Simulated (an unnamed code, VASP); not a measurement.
## One calculation of ZnF2, two programs

```xyz
6
Lattice="4.6686 -0.0114 0.0173 -0.0114 4.5821 -0.1446 0.0115 -0.0959 3.2407" Properties=species:S:1:pos:R:3 pbc="T T T"
Zn   -0.0657    0.0295   -0.1274
Zn    2.3068    2.3659    1.5748
F     1.2224    1.3717    0.0311
F     0.9667    3.6139    1.3801
F     3.4240    3.2089    0.0316
F     3.8060    0.6929    1.6525
```

Change from the starting cell: all atoms moved at random, sigma 0.15 Å a component, cell strained at random, sigma 0.03.

Alike in both runs: task single point; functional PBEsol; k mesh 6 × 6 × 8; occupations gaussian, width 0.05 eV; no spin polarisation.

|  | VASP | unnamed code |
| --- | --- | --- |
| version | VASP 6.6.1 | unnamed code |
| potentials or method | VASP PAW PBE potentials, release 64 (Zn, F) | scalar-relativistic, plane waves, PAW |
| plane-wave cutoff (eV) | 520 | 420 |
| valence electrons in the cell | 52 | 52 |

|  | VASP | unnamed code | unnamed code less VASP |
| --- | --- | --- | --- |
| gap on the k mesh at the Fermi level (eV) | 2.69 | 2.76 | +0.076 |
| least direct gap on the mesh (eV) | 2.79 | 2.87 | +0.079 |
| pressure (GPa) | 5.7 | 4.9 | -0.77 |
| largest component of the traceless stress (GPa) | 3.86 | 3.73 | -0.124 |
| rms of the force components (eV/Å) | 1.139 | 1.083 | -0.0559 |

Atom by atom the forces differ by 0.064 eV/Å (rms over components).

Caveats: the PAW data sets were made with another functional, which shifts forces and pressure a little (VASP). A k mesh can miss the band edges.

Time and hardware:

- unnamed code: 27 s of wall time on 1 thread of an Arm Neoverse V2, started by `dft run input.yaml --threads 1 --pin off --max-ram 2560MiB --backend cpu --events-out ev --progress --plain --runs-dir out`.

Each time is that of a single run on a shared host, so it is rough. A run may also have computed things that aren't shown. The unnamed code was a development build.
